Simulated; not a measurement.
Input and command of a calculation (plane waves; scalar-relativistic PAW potentials unless the input names others):

```yaml
crystal:
  lattice:
    - [0.0278633198, 2.9800342081, 2.9800342081]
    - [2.9800342081, 0.0278633198, 2.9800342081]
    - [3.0078975279, 3.0078975279, 0.0]
  atoms:
    - { symbol: In, position: [0.0, 0.0, 0.0] }
    - { symbol: P, position: [0.75, 0.75, 0.75] }
basis:
  ecutwfc: 420
kpoints:
  mp_grid: { grid: [10, 10, 10] }
hamiltonian:
  xc: pbe
scf:
  occupations: { method: fixed }
  max_iter: 75
output:
  forces: true
  eigenvalues: true
  stress: true
```

```bash
dft run input.yaml --threads 1 --pin off --max-ram 2560MiB --backend cpu --events-out ev --progress --plain --runs-dir out
```

Abridged log:
```
Basis set: ecut = 420 eV, 1005 PW (Γ), exchange–correlation on 60×60×60 points (8 copies of the dense FFT grid, shifted against one another)
Bands: 13, of which v1, the nominal top of the filled ones, is band 9 counted from 1 (8 counted from 0)
Symmetry: 4 space group operations
k-points: 171 of 1000 (time reversal used)
SCF iter   1: F=—  HF=-6354.006951 eV  |F-HF|=—  |Δ(HF+E_count)|=         —  Δρ=1.95e-3  dr2=4.52e-3  ethr=1.77e-3  ⟨swp⟩=5.0  Hψ=11707  notcnv=0  defer=326
SCF iter   2: F=—  HF=-6354.004931 eV  |F-HF|=—  |Δ(HF+E_count)|=   2.02e-3  Δρ=1.14e-3  dr2=7.21e-4  ethr=2.51e-5  ⟨swp⟩=3.0  Hψ=5771  notcnv=0  defer=342
SCF iter   3: F=—  HF=-6354.004764 eV  |F-HF|=—  |Δ(HF+E_count)|=   1.68e-4  Δρ=3.44e-4  dr2=7.02e-5  ethr=4.01e-6  ⟨swp⟩=2.0  Hψ=4101  notcnv=0  defer=342
SCF iter   4: F=—  HF=-6354.004822 eV  |F-HF|=—  |Δ(HF+E_count)|=   5.84e-5  Δρ=1.02e-4  dr2=4.68e-6  ethr=3.90e-7  ⟨swp⟩=3.0  Hψ=4765  notcnv=0  defer=337
SCF iter   5: F=—  HF=-6354.004828 eV  |F-HF|=—  |Δ(HF+E_count)|=   5.39e-6  Δρ=7.22e-5  dr2=2.37e-6  ethr=2.60e-8  ⟨swp⟩=2.0  Hψ=3767  notcnv=0  defer=341
SCF iter   6: F=-6354.004827 eV  HF=-6354.004827 eV  |F-HF|=7.83e-9  |Δ(HF+E_count)|=   6.55e-7  Δρ=8.07e-6  dr2=2.69e-8  ethr=5.56e-10  ⟨swp⟩=8.7  Hψ=15133  notcnv=0
SCF 1 converged in 6 iterations: F = -6354.004827 eV  dr2 = 2.69e-8
SCF converged after 6 iterations
Free energy (F): -6354.004827 eV
Harris-Foulkes:  -6354.004827 eV  (|F-HF|=7.83e-9)
Internal energy: -6354.004827 eV  (E = F + TS)
E sigma→0 (E₀):  -6354.004827 eV
Fermi energy:    6.398506 eV
--- Forces (eV/Å), atoms counted from 1 ---
  atom   1  In     0.00000000     0.00000000    -0.12781124
  atom   2  P      0.00000000     0.00000000     0.12781202
--- Stress (GPa, compression-positive) ---
        0.015613      -1.139434       0.000000
       -1.139434       0.015613       0.000000
        0.000000       0.000000       0.006453
  P = ⅓ Tr σ = 0.0126 GPa (0.126 kbar)
```

One setting here is unusual or wrong in general: fixed occupations typed without regard to the gap (scf.occupations: {"method": "gaussian", "width": 0.05} → {"method": "fixed"}). For this cell it did little harm to the result: the run converged in 6 SCF iterations (reference: 6) with an energy at zero smearing within 0.01 meV/atom of the reference's, pressure 0.01 GPa, largest force 0.128 eV/Å, gap on the mesh 0.42 eV. A reference run from the same start on usual settings converged with pressure 0.01 GPa, largest force 0.128 eV/Å, gap on the mesh 0.42 eV.

The run took 5.7 s on 1 thread of Intel(R) Xeon(R) 6975P-C (Granite Rapids), with other jobs on the host, peak memory 0.46 GiB.